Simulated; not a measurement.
Relaxed structure of Br2 on the (100) surface of MgO, one molecule per 35.4 Å² (the molecule's atoms stand last):

```xyz
34
Lattice="5.9506 0.0000 0.0000 0.0000 5.9506 0.0000 0.0000 0.0000 24.3116" Properties=species:S:1:pos:R:3 pbc="T T T"
Mg    1.4877    1.4877    8.0000
Mg    1.4877    4.4630    8.0000
Mg    4.4630    1.4877    8.0000
Mg    4.4630    4.4630    8.0000
O     2.9753    2.9753    8.0000
O     2.9753    0.0000    8.0000
O     0.0000    2.9753    8.0000
O     0.0000    0.0000    8.0000
Mg    2.9753    2.9753   10.1039
Mg    2.9753    0.0000   10.1039
Mg    0.0000    2.9753   10.1039
Mg    0.0000    0.0000   10.1039
O     4.4630    4.4630   10.1039
O     4.4630    1.4877   10.1039
O     1.4877    4.4630   10.1039
O     1.4877    1.4877   10.1039
Mg    4.4636    4.4615   12.1938
Mg    4.4634    1.4884   12.2254
Mg    1.4873    4.4620   12.2256
Mg    1.4870    1.4890   12.2142
O    -0.0026   -0.0032   12.2135
O    -0.0029    2.9784   12.2164
O     2.9778   -0.0030   12.2123
O     2.9783    2.9783   12.2150
Mg    0.0174    0.0186   14.3246
Mg    0.0189    2.9563   14.3381
Mg    2.9567    0.0192   14.3201
Mg    2.9570    2.9575   14.3310
O     1.4879    1.4873   14.3460
O     1.4888    4.4649   14.3408
O     4.4618    1.4851   14.3375
O     4.4571    4.4749   14.3393
Br   -1.1861    3.8453   19.0961
Br   -1.3632    4.2144   16.7343
```

These are results of DFT PBE+D3(BJ), scalar-relativistic, plane waves, PAW, not measurements. Cutoff 420 eV; k points 3×3×1 on the computed 34-atom cell (Γ-centred); Gaussian smearing, width 0.05 eV; no spin polarisation. A dipole correction removes the field between periodic images along c.

The slab and the molecular layer are also computed alone at these places.

Problem. How does the adsorption energy per molecule split into interaction and deformation?

Solution. E_ads = -0.865 eV: interaction of the rigid parts -0.962 eV, deformation of the slab +0.067 eV, deformation of the molecule with its lateral interactions +0.031 eV.

Problem. How much charge moves across the plane at z = 15.54 Å, midway between slab and molecule?

Solution. About 0.10 electrons a cell move up to the molecule; half the integral of |Δρ| is 0.32 e.

Problem. How does the density difference (whole less rigid parts, positive where electrons gather), summed over the plane, run along c?

Solution. (z (Å), Δρ (e/Å)): (6.08, 0.000), (6.35, 0.000), (6.48, 0.000), (6.75, 0.000), (7.02, 0.000), (7.16, 0.000), (7.43, 0.000), (7.70, 0.000), (7.83, 0.000), (8.10, 0.000), (8.37, 0.000), (8.51, 0.000), (8.78, 0.000), (8.91, 0.000), (9.18, 0.000), (9.45, 0.000), (9.59, 0.000), (9.86, 0.000), (10.13, 0.000), (10.26, 0.000), (10.54, 0.000), (10.81, 0.000), (10.94, 0.001), (11.21, 0.001), (11.48, 0.000), (11.62, 0.000), (11.89, -0.002), (12.16, -0.003), (12.29, -0.001), (12.56, 0.001), (12.83, -0.002), (12.97, -0.003), (13.24, -0.007), (13.51, -0.013), (13.64, -0.017), (13.91, -0.025), (14.05, -0.013), (14.32, 0.063), (14.59, -0.057), (14.72, -0.111), (14.99, -0.128), (15.26, -0.086), (15.40, -0.056), (15.67, -0.012), (15.94, 0.000), (16.07, 0.002), (16.34, 0.008), (16.61, 0.001), (16.75, -0.005), (17.02, -0.001), (17.29, -0.008), (17.42, -0.020), (17.69, -0.025), (17.96, 0.015), (18.10, 0.046), (18.37, 0.106), (18.64, 0.108), (18.77, 0.072), (19.04, -0.019), (19.18, -0.037), (19.45, -0.005), (19.72, 0.037), (19.85, 0.046), (20.12, 0.043), (20.39, 0.028), (20.53, 0.021), (20.80, 0.011), (21.07, 0.006), (21.21, 0.004), (21.48, 0.002)

Wall times, where recorded: PBE+D3(BJ) cell relaxation (2 atoms), 1.9 s; PBE+D3(BJ) single point (3 runs, 2 to 34 atoms), 1.9 to 25 s each; PBE+D3(BJ) relaxation (4 runs, 2 to 34 atoms), 9 s to 10 min each. They ran on 4 threads of various AMD EPYC and Arm Neoverse processors. Launch command of the longest: `dft run input.yaml --threads 4 --pin off --max-ram 10240MiB --backend cpu --events-out ev --progress --plain --runs-dir out`. This isn't a like-for-like benchmark. The hosts were shared with other jobs. The program was a development build.
